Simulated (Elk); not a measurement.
## Energy loss in LiCl (Fm-3m) at finite momentum

```
CELL_PARAMETERS angstrom
0.00000 2.56477 2.56477
2.56477 0.00000 2.56477
2.56477 2.56477 0.00000
ATOMIC_POSITIONS crystal
Li 0.00000 0.00000 0.00000
Cl 0.50000 0.50000 0.50000
```

Conventional cell: a = 5.130 Å, b = 5.130 Å, c = 5.130 Å, α = 90.00°, β = 90.00°, γ = 90.00°. Li (atom 1) is surrounded by 6 Cl at 2.56 Å. Cl (atom 2) is surrounded by 6 Li at 2.56 Å.

Unless marked otherwise, the numbers come from LDA, all-electron APW+lo in Elk 11.2.3 with local patches, scalar-relativistic. k mesh 8×8×8, line width of 0.109 eV, RKmax 7.5. Cell and positions are as listed in the database, not relaxed.

Random-phase approximation with local fields up to 2.2 bohr⁻¹ and an energy cutoff (emaxrf) of 41 eV, q along [111], window to 30 eV, curves smoothed by a further Gaussian of 0.3 eV.

**Question.** Where does the highest loss peak inside the window lie at each momentum transfer?

**Answer.** 

| q (Å⁻¹) | peak (eV) | height |
| --- | --- | --- |
| 0.265 | 21.95 | 1.79 |
| 0.530 | 21.70 | 1.56 |
| 0.796 | 21.64 | 1.28 |

The highest peak can change from one feature to another as q grows.

**Question.** Tabulate −Im 1/ε(q, E).

**Answer.** 

```
E (eV)  q = 0.27  q = 0.53  q = 0.80
   0.8     0.000     0.000     0.000
   1.4     0.001     0.001     0.001
   2.0     0.001     0.001     0.001
   2.6     0.001     0.001     0.001
   3.2     0.002     0.002     0.001
   3.8     0.002     0.002     0.002
   4.4     0.003     0.003     0.002
   5.0     0.004     0.003     0.002
   5.6     0.006     0.004     0.003
   6.2     0.013     0.006     0.004
   6.8     0.038     0.015     0.006
   7.4     0.098     0.046     0.015
   8.0     0.131     0.095     0.042
   8.6     0.169     0.149     0.080
   9.2     0.201     0.163     0.109
   9.8     0.219     0.151     0.119
  10.4     0.244     0.180     0.138
  11.0     0.282     0.247     0.199
  11.6     0.315     0.315     0.225
  12.2     0.329     0.305     0.269
  12.8     0.312     0.319     0.341
  13.4     0.383     0.409     0.481
  14.0     0.589     0.693     0.724
  14.6     0.910     0.867     0.771
  15.2     1.241     1.168     0.908
  15.8     1.372     1.243     0.931
  16.4     1.389     1.048     0.829
  17.0     1.180     1.010     0.850
  17.6     1.166     1.084     0.631
  18.2     1.238     0.823     0.480
  18.8     0.979     0.631     0.432
  19.4     0.766     0.638     0.529
  20.0     0.753     0.735     0.746
  20.6     0.808     0.898     0.882
  21.2     1.110     1.247     1.137
  21.8     1.764     1.555     1.266
  22.4     1.643     1.374     1.112
  23.0     1.384     1.331     1.189
  23.6     1.117     1.191     1.226
  24.2     0.827     0.980     0.968
  24.8     0.698     0.786     0.929
  25.4     0.668     0.773     0.882
  26.0     0.719     0.786     0.858
  26.6     0.743     0.795     0.906
  27.2     0.633     0.739     0.857
  27.8     0.668     0.736     0.837
  28.4     0.547     0.630     0.737
  29.0     0.465     0.545     0.627
  29.6     0.450     0.512     0.611
```

Limits of these numbers: semilocal gaps are low, and what follows the gap (onsets, screening, light masses) shifts with it; an audit marked the listed cell as up to 0.3 per cent off later refinements; this read-out of Elk was held against a second program or published values on a few crystals only; spectra summed at the mesh points alone; local fields cut at few waves; the k mesh is coarse, so small wiggles aren't features, and a higher peak can lie above the window.

Time and hardware: 3 timed runs behind this (inputs of 2 atoms) took 2.7 to 3.6 min of wall time each, on one thread of AMD EPYC 7R43 (Zen 3). Launch command: `OMP_NUM_THREADS=1 elk`. The hosts were shared, so the times are rough.
